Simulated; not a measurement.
Wanted: the native input for a run.

```
Task                : relaxation of cell and atoms
Functional          : RPBE
Dispersion          : D4
Potentials or basis : built-in PAW
Cutoff              : 420 eV (not typed: the program's choice for these potentials)
k mesh              : 11 × 11 × 6
Occupations         : fermi-dirac, width 0.05 eV
Spin                : collinear spin, ferromagnetic start
Starting moments    : [1.0, 0.0, 0.0] μB
```

Crystal: NiO2.

```xyz
3
Lattice="2.7988 0.0000 0.0000 -1.3994 2.4238 0.0000 0.0000 0.0000 4.6183" Properties=species:S:1:pos:R:3 pbc="T T T"
Ni    0.0000    0.0000    2.3091
O     0.0000    1.6159    1.3576
O     1.3994    0.8079    3.2607
```

The cell comes from a database or a generator and needn't be the stable form of this composition.

One way to write it, as run:

input.yaml

```yaml
crystal:
  lattice:
    - [2.798781865, 0.0, 0.0]
    - [-1.3993909325, 2.4238161948, 0.0]
    - [0.0, 0.0, 4.618273]
  atoms:
    - { symbol: Ni, position: [0.0, 0.0, 0.5], spin: 1.0 }
    - { symbol: O, position: [0.3333333333, 0.6666666667, 0.293961] }
    - { symbol: O, position: [0.6666666667, 0.3333333333, 0.706039] }
hamiltonian:
  xc: rpbe
  pseudopotentials: { kind: paw }
  dispersion: d4
magnetization:
  spin_polarized: true
kpoints:
  mp_grid: { grid: [11, 11, 6] }
scf:
  occupations: { method: fermi_dirac, width: 0.05 }
output:
  forces: true
  stress: true
  eigenvalues: true
relax:
  f_tol: 0.01
  max_steps: 40
  cell: { stress_tol: 0.05 }
```

Potentials or basis: built-in PAW.

Run with:

```bash
$ dft run input.yaml --threads 2 --pin off --max-ram 5632MiB --backend cpu --events-out ev --progress --plain --runs-dir out
```

It gave:

| Quantity | Value |
| --- | --- |
| Relaxed volume | 9.83 Å³/atom |
| Relaxed cell | a = 2.827 Å, b = 2.827 Å, c = 4.262 Å, α = 90.00°, β = 90.00°, γ = 120.00° |
| Space group after relaxing (to 0.05 Å) | P-3m1 (No. 164) |
| Energy gained by relaxing | 8.7 meV/atom |
| Ionic steps | 11 |
| Pressure after relaxing | 0.0 GPa |
| Band gap on the k mesh | 0.82 eV, indirect (least direct gap 1.05 eV) |
| Net moment | 0.00 μB per cell |
| Absolute moment | 0.00 μB per cell |

Caveat: odd divisions of the mesh miss points on the zone boundary, where band edges often lie, so the gap on the mesh can be too wide; the plane-wave basis is chosen anew once the cell has moved, so the energies of steps on either side of that aren't comparable; the pressure holds a Pulay correction of +0.8 GPa for the finite cutoff; the PAW data sets come from PBE, with cores solved anew for the run's functional, which leaves a small shift of forces and pressure; the starting moments weren't kept.

Run time: 95 s on 2 threads of Intel(R) Xeon(R) Processor @ 2.50GHz (Skylake/Cascade Lake), with other jobs on the host, peak memory 0.42 GiB.
